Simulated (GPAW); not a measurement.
SrTl in GPAW: convergence with density grid spacing (A)

Input of the first run (density grid spacing (A) 0.24); the others differ in this setting and in those tied to it:

run.py

```python
from ase.dft.bandgap import bandgap
from ase.io import read, write
from ase.units import GPa
from gpaw import GPAW, PW

atoms = read('SrTl.xyz')

calc = GPAW(mode=PW(600),
            h=0.24,
            xc='LDA',
            kpts={'size': (7, 7, 7), 'gamma': True},
            occupations={'name': 'fermi-dirac', 'width': 0.05},
            nbands=21,
            convergence={'density': 1e-05, 'energy': 1e-05},
            maxiter=100,
            txt='gpaw.txt')
atoms.calc = calc
energy = atoms.get_potential_energy()
forces = atoms.get_forces()
stress = atoms.get_stress()
calc.write('gs.gpw')
write('result.traj', atoms)
print(f'Energy: {energy:.6f} eV')
print('Forces (eV/A):')
print(forces.round(4))
print('Stress (GPa):', (stress / GPa).round(3))
print('Fermi level:', round(calc.get_fermi_level(), 4), 'eV')
print(f'Gap: {bandgap(calc)[0]:.4f} eV, direct: {bandgap(calc, direct=True)[0]:.4f} eV')
```

Contents of SrTl.xyz:

```xyz
2
Lattice="4.0320000000 0.0000000000 0.0000000000 0.0000000000 4.0320000000 0.0000000000 0.0000000000 0.0000000000 4.0320000000" Properties=species:S:1:pos:R:3 pbc="T T T"
Tl     2.0160000000      2.0160000000      2.0160000000
Sr     0.0000000000      0.0000000000      0.0000000000
```

Potentials or basis: the program's PAW data sets (release 1.2.1) made for this functional, pw.

Run with:

```bash
$ OMP_NUM_THREADS=1 python run.py
```

Hardware: 1 thread of Arm Neoverse V2, on a shared host.

```csv
density grid spacing (A),"energy less the tightest run, at zero smearing (meV/atom)",SCF cycles,CPU time (s),peak memory (GiB)
0.24,-0.17,9,9.2,0.16
0.2,0.01,9,11,0.16
0.17,0.00,9,12,0.16
0.15,0.00,9,15,0.17
0.13,0.00,9,17,0.18
0.11,0.00,9,37,0.23
0.09,0.00,9,55,0.27
```

Against the tightest run, the energy stays within 1 meV/atom from 0.24 on. The tightest run that finished is the yardstick and may itself not be fully converged.

The run has no spin-orbit coupling, so splittings on Tl are missing.
